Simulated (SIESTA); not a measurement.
Runs of SIESTA 5.4.2 on AlAs. Symmetry: F-43m, No. 216, cubic system. Conventional cell: a = 5.661 Å, b = 5.661 Å, c = 5.661 Å, α = 90.00°, β = 90.00°, γ = 90.00°. Around As (site symmetry -43m) lie 4 Al at 2.45 Å. Al (site symmetry -43m) is surrounded by 4 As at 2.45 Å. 

```csv
task,level,potentials or basis,k mesh,wannier functions,bands left out below,wannier mesh,gap on the mesh (eV),pressure (GPa)
band structure,AM05,"PseudoDojo 0.4 standard (PBEsol files), DZP (energy shift 0.003 Ry; two zetas on semicore shells)",8 × 8 × 8,-,-,-,1.53,1.4
Wannier functions,PBE,"PseudoDojo 0.4 standard (PBE files), TZP (energy shift 0.003 Ry; two zetas on semicore shells)",6 × 6 × 6,4,5,5 × 5 × 5,(a),3.3
single point,PBEsol,"PseudoDojo 0.4 standard (PBEsol files), DZP (energy shift 0.003 Ry; two zetas on semicore shells)",8 × 8 × 8,-,-,-,1.45,1.4
band structure,vdW-DF-cx,"PseudoDojo 0.4 standard (PBE files), DZP (energy shift 0.003 Ry; two zetas on semicore shells)",8 × 8 × 8,-,-,-,1.55,(b)
```

Alike in all rows: no spin polarisation; cell as given; smearing fermi-dirac 0.05 eV; grid cutoff 500 Ry; energy shift 0.003 Ry.

Task: Estimate the missing entries.

Result: (a) 1.56; (b) 2.3.

Caveats: the basis of atomic orbitals isn't converged, which shifts pressures, moduli and gaps; the potentials were made for another functional, which shifts forces and pressure (some runs).

A k mesh can miss the band edges, and the runs leave out spin-orbit coupling on As.

Time and hardware: 4 timed runs behind this (inputs of 2 atoms) took 28 to 74 s of wall time each, on one thread of AMD EPYC 9R45 (Zen 5) or Arm Neoverse V1. Among them: AM05 band structure, 28 s; vdW-DF-cx band structure, 37 s; PBEsol single point, 44 s. Each time covers all that its run computed. The hosts were shared, so the times are rough.
